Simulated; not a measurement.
# Two states of CoCl$_{2}$

```
CELL_PARAMETERS angstrom
1.79104 -1.03406 11.66736
-1.79104 1.03405 5.83368
1.79104 3.10217 0.00000
ATOMIC_POSITIONS crystal
Co 0.00000 0.00000 0.00000
Co 0.50000 0.00000 0.50000
Cl 0.08913 0.58914 0.50000
Cl 0.58913 0.58914 0.00000
Cl 0.41087 0.41086 0.00000
Cl 0.91087 0.41086 0.50000
```

The numbers come from plane-wave PAW DFT: LDA, 420 eV, 3×6×5 Γ-centred k points, gaussian occupations (width 0.2148 eV). Nothing was relaxed. The cell carries a charge of +1 e on a uniform background.

State A: Co1 up, Co2 down (collinear spin). State B: Co1 down, Co2 down (collinear spin).

**Question.** Compare the two self-consistent states.

**Answer.** State A is lower by 5.2 meV an atom at zero smearing; in free energy at this smearing B lies +7.6 meV an atom from A. So small a gap isn't resolved on this mesh where a state is a metal.

| state | free energy (meV/atom) | largest moment in a small sphere (μB) | net moment (μB/cell) | gap on mesh (eV) | pressure (GPa) | largest force (eV/Å) |
| --- | --- | --- | --- | --- | --- | --- |
| A | 0.0 | 2.52 | 0.00 | metal | n/a | 1.27 |
| B | 7.6 | 2.65 | 6.73 | metal | n/a | 1.10 |

Origin: a database entry at a rescaled volume. Caveats: semilocal functionals often miss the gap of such magnets; the k mesh is coarse if the cell is a metal; charged cell with a uniform background; wide smearing.

Of two timed runs behind this (inputs of 6 atoms), the shorter took 1.7 min of wall time and the longer 2.9 min, on one thread (processor not recorded). The program was a development build.
